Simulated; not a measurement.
Wanted: the native input for a run.

```yaml
Task: single point
Functional: r2SCAN
Potentials_or_basis: built-in PAW
Cutoff: "500 eV (not typed: the program's choice for these potentials)"
k_mesh: 6 × 6 × 6
Occupations: fermi-dirac, width 0.01 eV
Spin: no spin polarisation
```

The system is ThIn3.

```xyz
4
Lattice="4.9600 0.0000 0.0000 0.0000 4.9600 0.0000 0.0000 0.0000 4.9600" Properties=species:S:1:pos:R:3 pbc="T T T"
Th    0.0000    0.0000    0.0000
In    2.4800    2.4800    0.0000
In    0.0000    2.4800    2.4800
In    2.4800    0.0000    2.4800
```

These files were run (other wordings do the same):

input.yaml

```yaml
crystal:
  lattice: { a: 4.96, b: 4.96, c: 4.96, alpha: 90.0, beta: 90.0, gamma: 90.0 }
  space_group: 221
  reduce_to_primitive: true
  atoms:
    - { symbol: Th, wyckoff: "1a", position: [0.0, 0.0, 0.0] }
    - { symbol: In, wyckoff: "3c", position: [0.5, 0.5, 0.0] }
hamiltonian:
  xc: r2scan
  pseudopotentials: { kind: paw }
kpoints:
  mp_grid: { grid: [6, 6, 6] }
scf:
  occupations: { method: fermi_dirac, width: 0.01 }
output:
  forces: true
  stress: true
  eigenvalues: true
  write_density: true
  write_potential: true
  elf: true
  volumetric_format: npy
```

Potentials or basis: built-in PAW.

Run with:

```bash
$ dft run input.yaml --threads 2 --pin off --max-ram 5120MiB --backend cpu --events-out ev --progress --plain --runs-dir out
```

Results of the run:

```
Pressure               : -7.6 GPa
Band gap on the k mesh : none (metal or under the smearing width)
```

Caveat: the magnetic or orbital state may not be the lowest; spin-orbit coupling is left out, which moves the levels of the heavy elements; the PAW data sets come from PBE, with cores solved anew for the run's functional, which leaves a small shift of forces and pressure.

Wall time 8.2 s on 2 threads of Arm Neoverse V2 (shared host), peak memory 0.74 GiB.
